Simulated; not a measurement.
Crystal: TiPd2.

```
Pd Ti
1.0
    -1.63740    1.63740    4.38823
     1.63740   -1.63740    4.38823
     1.63740    1.63740   -4.38823
Pd Ti
2 1
Direct
  0.34314 0.34314 0.00000
  0.65687 0.65687 0.00000
  0.00000 0.00000 0.00000
```

The cell comes from a database or a generator and needn't be the stable form of this composition.

```yaml
Program: an electronic-structure code
Task: relaxation of cell and atoms
Functional: LDA
Potentials_or_basis: built-in PAW
Cutoff: "420 eV (not typed: the program's choice for these potentials)"
k_mesh: 11 × 11 × 11
Occupations: fermi-dirac, width 0.05 eV
Spin: no spin polarisation
```

At the start: volume 15.69 Å³/atom.

**Question.** How do energy, volume and symmetry change on relaxing?

**Answer.** It ends after 6 steps and the volume is 14.49 Å³/atom (-7.6 %); space group I4/mmm (No. 139, to 0.05 Å).

Step by step:
```
step  energy change (eV)  largest force (eV/Å)  volume (Å³)
   1              0.0000                0.1465        47.06
   2             -0.0794                0.1624        41.24
   3             -0.1589                0.0171        43.86
   4             -0.1610                0.0112        43.49
   5             -0.1610                0.0032        43.48
   6             -0.1602                0.0033        43.48
```

Final structure:
```
Pd Ti
1.0
    -1.60032    1.60032    4.24477
     1.60032   -1.60032    4.24477
     1.60032    1.60032   -4.24477
Pd Ti
2 1
Direct
  0.34213 0.34213 0.00000
  0.65787 0.65787 0.00000
  0.00000 0.00000 0.00000
```

Caveat: the plane-wave basis is chosen anew once the cell has moved, so the energies of steps on either side of that aren't comparable; the PAW data sets come from PBE, with cores solved anew for the run's functional, which leaves a small shift of forces and pressure.

Time and hardware: the LDA cell relaxation behind this (3 atoms in its input) took 86 s of wall time on 2 threads of Intel Xeon at 2.5 GHz (Skylake/Cascade Lake), with a peak memory of 0.47 GiB. Launch command: `dft run input.yaml --threads 2 --pin off --max-ram 5632MiB --backend cpu --events-out ev --progress --plain --runs-dir out`. The host was shared, and the program was a development build.
